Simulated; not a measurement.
## Gradients around a point defect in WS2 with iodine replacing S

Defect: iodine replacing S, cell charge +1, 24 atoms; a supercell of WS2 (space group P6_3/mmc) built from an entry of the Crystallography Open Database (COD), with the ions relaxed around the defect (PBE).

Space group P3m1 (No. 156); a = 6.3600, c = 12.5000 Å, γ = 120.00°.

| site | Wyckoff | site symmetry | x | y | z |
| --- | --- | --- | --- | --- | --- |
| W1 | 1a | 3m. | 0.0000 | 0.0000 | 0.2475 |
| W2 | 3d | .m. | 0.9991 | 0.4996 | 0.2470 |
| W5 | 3d | .m. | 0.1693 | 0.8307 | 0.7558 |
| W8 | 1c | 3m. | 0.6667 | 0.3333 | 0.7563 |
| I | 1a | 3m. | 0.0000 | 0.0000 | 0.5955 |
| S10 | 3d | .m. | 0.9990 | 0.4995 | 0.6305 |
| S13 | 3d | .m. | 0.1664 | 0.8336 | 0.1219 |
| S16 | 1c | 3m. | 0.6667 | 0.3333 | 0.1214 |
| S17 | 1a | 3m. | 0.0000 | 0.0000 | 0.8775 |
| S18 | 3d | .m. | 0.0014 | 0.5007 | 0.8825 |
| S21 | 3d | .m. | 0.1677 | 0.8323 | 0.3720 |
| S24 | 1c | 3m. | 0.6667 | 0.3333 | 0.3729 |

One atom of each set is listed.

Level of theory: DFT, PBE, plane waves and PAW, scalar-relativistic, 420 eV cutoff, Γ-centred 4×4×2 k-points, Fermi–Dirac smearing 0.01 eV, cell charge +1.

Conventions: |V_zz| ≥ |V_yy| ≥ |V_xx|, η = (V_xx − V_yy)/V_zz, C_Q = eQV_zz/h.

Moments used: Q(127I) = -688.2 mb; Q(33S) = -69.40 mb. A dash for C_Q marks nuclei without such a moment.

The last gradient column comes from a run on the pure host: its own cell of 6 atoms at the same lattice, PBE, 12×12×3 k-points, ions relaxed with PBE. Small differences can come from the two k-meshes.

Problem. List the sites by distance from the defect with their parameters.

Solution. The run is not spin-polarised.

```json
{"site": "I", "atoms alike": "1", "distance (Å)": "0.00", "V_zz (10²¹ V/m²)": "12.33", "η": "0.00", "C_Q (MHz)": "-205", "V_zz (η) in the pure host": "S -4.57 (0.00)"}
{"site": "W5", "atoms alike": "3", "distance (Å)": "2.74", "V_zz (10²¹ V/m²)": "-19.84", "η": "0.63", "C_Q (MHz)": "–", "V_zz (η) in the pure host": "-17.56 (0.00)"}
{"site": "S10", "atoms alike": "3", "distance (Å)": "3.21", "V_zz (10²¹ V/m²)": "-4.81", "η": "0.10", "C_Q (MHz)": "8.07", "V_zz (η) in the pure host": "-4.57 (0.00)"}
{"site": "S21", "atoms alike": "3", "distance (Å)": "3.35", "V_zz (10²¹ V/m²)": "-3.88", "η": "0.03", "C_Q (MHz)": "6.50", "V_zz (η) in the pure host": "-4.57 (0.00)"}
{"site": "S17", "atoms alike": "1", "distance (Å)": "3.53", "V_zz (10²¹ V/m²)": "-4.28", "η": "0.00", "C_Q (MHz)": "7.18", "V_zz (η) in the pure host": "-4.57 (0.00)"}
{"site": "W8", "atoms alike": "1", "distance (Å)": "4.19", "V_zz (10²¹ V/m²)": "-18.27", "η": "0.00", "C_Q (MHz)": "–", "V_zz (η) in the pure host": "-17.56 (0.00)"}
{"site": "W1", "atoms alike": "1", "distance (Å)": "4.35", "V_zz (10²¹ V/m²)": "-17.10", "η": "0.00", "C_Q (MHz)": "–", "V_zz (η) in the pure host": "-17.56 (0.00)"}
{"site": "S24", "atoms alike": "1", "distance (Å)": "4.61", "V_zz (10²¹ V/m²)": "-4.30", "η": "0.00", "C_Q (MHz)": "7.22", "V_zz (η) in the pure host": "-4.57 (0.00)"}
{"site": "S18", "atoms alike": "3", "distance (Å)": "4.79", "V_zz (10²¹ V/m²)": "-4.95", "η": "0.32", "C_Q (MHz)": "8.31", "V_zz (η) in the pure host": "-4.57 (0.00)"}
{"site": "W2", "atoms alike": "3", "distance (Å)": "5.39", "V_zz (10²¹ V/m²)": "-17.36", "η": "0.01", "C_Q (MHz)": "–", "V_zz (η) in the pure host": "-17.56 (0.00)"}
{"site": "S16", "atoms alike": "1", "distance (Å)": "6.97", "V_zz (10²¹ V/m²)": "-4.35", "η": "0.00", "C_Q (MHz)": "7.29", "V_zz (η) in the pure host": "-4.57 (0.00)"}
```

The nearest sites are listed, then the nearest (where missing) and the farthest of each element: 11 of 12 sites, with |V_zz| up to 4.43 on the others.

Against the pure host, among the host's own atoms, the gradient tensor moves most on W5 at 2.74 Å, by 16.75 along its most changed direction (V_zz from -17.56 to -19.84); on S16, the farthest listed (6.97 Å), it moves by 0.23.

The impurity has 3 W at 2.74 Å.

The defect repeats with the cell of 24 atoms, so it feels its images. S10, W8, S24, S18, W2 and S16 lie about as near to a second image as to the first, so V_zz and η there (zeros too) aren't those beside a lone defect. The relaxation keeps the site symmetry 3m of the start, so the impurity can move only along its axis; a start off the site could end lower. A uniform background compensates the cell's charge. Without spin–orbit coupling the gradients at and beside I and W can be off by some per cent, at some sites by far more.

The relaxation (6 steps) took 3.6 min of wall time (3.6 min of CPU time) and 1 GiB at its peak, on 1 thread of Arm Neoverse V1 (aarch64; 8 cores open to the job, memory cap 3.0 GiB, no GPU), a shared host with a load of 0.4 a core.
